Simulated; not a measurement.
# What DFT gives for KNaTe

```xyz
12
Lattice="8.4812 0.0000 0.0000 0.0000 5.1100 0.0000 0.0000 0.0000 9.2218" Properties=species:S:1:pos:R:3 pbc="T T T"
Te    2.4477    1.2775    8.2387
Te    1.7929    3.8325    3.6278
Te    6.6883    1.2775    5.5939
Te    6.0335    3.8325    0.9830
K     0.1128    1.2775    1.7033
K     4.1278    3.8325    6.3141
K     4.3534    1.2775    2.9076
K     8.3684    3.8325    7.5185
Na    1.2467    1.2775    5.3034
Na    2.9939    3.8325    0.6926
Na    5.4874    1.2775    8.5292
Na    7.2345    3.8325    3.9183
```

Method: r2SCAN, no spin polarisation; PAW, plane waves to 500 eV, 3×5×3 Γ-centred mesh, fermi-dirac occupations (width 0.1 eV), atoms fixed.

- Stress: The pressure is 0.5 GPa (compression positive), so with the atoms held at these fractions the cell would first expand.
- Band edges: Within 0.7 eV of the edges, the states project mainly on Te p (95 %) below the gap and on K s (40 %), Te s (23 %) and Na s (21 %) above it.
- Electronic structure: The gap is 2.68 eV, direct at the points sampled.
- Forces: The largest is on Te4 (and as large on other atoms): 0.31 eV/Å, components (0.30, 0.00, 0.04). It makes 178° with the line to a nearest neighbour, Na10 at 3.05 Å, pointing away from it.

Origin: a database entry at a rescaled volume. Caveats: no spin-orbit coupling, which can shift this gap by tenths of an eV.

Cost: the run behind this (12 atoms in its input) took 2 min on one thread (processor not recorded). The program was a development build.
